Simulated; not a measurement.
Input and command of a plane-wave DFT calculation:

```yaml
crystal:
  lattice:
    - [6.584, 0.0, 0.0]
    - [0.0, 6.871, 0.0]
    - [0.0, 0.0, 4.342]
  atoms:
    - { symbol: Ca, position: [0.0, 0.0, 0.0] }
    - { symbol: Ca, position: [0.5, 0.5, 0.5] }
    - { symbol: Br, position: [0.275, 0.325, 0.0] }
    - { symbol: Br, position: [0.725, 0.675, 0.0] }
    - { symbol: Br, position: [0.775, 0.175, 0.5] }
    - { symbol: Br, position: [0.225, 0.825, 0.5] }
basis:
  ecutwfc: 500
kpoints:
  mp_grid: { grid: [4, 4, 6] }
hamiltonian:
  xc: r2scan
scf:
  occupations: { method: gaussian, width: 0.02 }
output:
  forces: true
  stress: true
  eigenvalues: true
relax:
  adjacent_minimum: "off"
  f_tol: 0.01
  max_steps: 40
```

```bash
dft run input.yaml --threads 1 --pin off --max-ram 2560MiB --backend cpu --events-out ev --progress --plain --runs-dir out
```

Processor: Arm Neoverse V2, 1 thread, on a host shared with other jobs.

Q: Estimate time, memory and problem size.

A: About 2.6 min on 1 thread of Arm Neoverse V2, on a shared host, peak memory 0.87 GiB. It solves 30 bands at 36 k points (the mesh reduced by symmetry) with about 4971 plane waves, in 37 SCF iterations over 6 ionic steps.
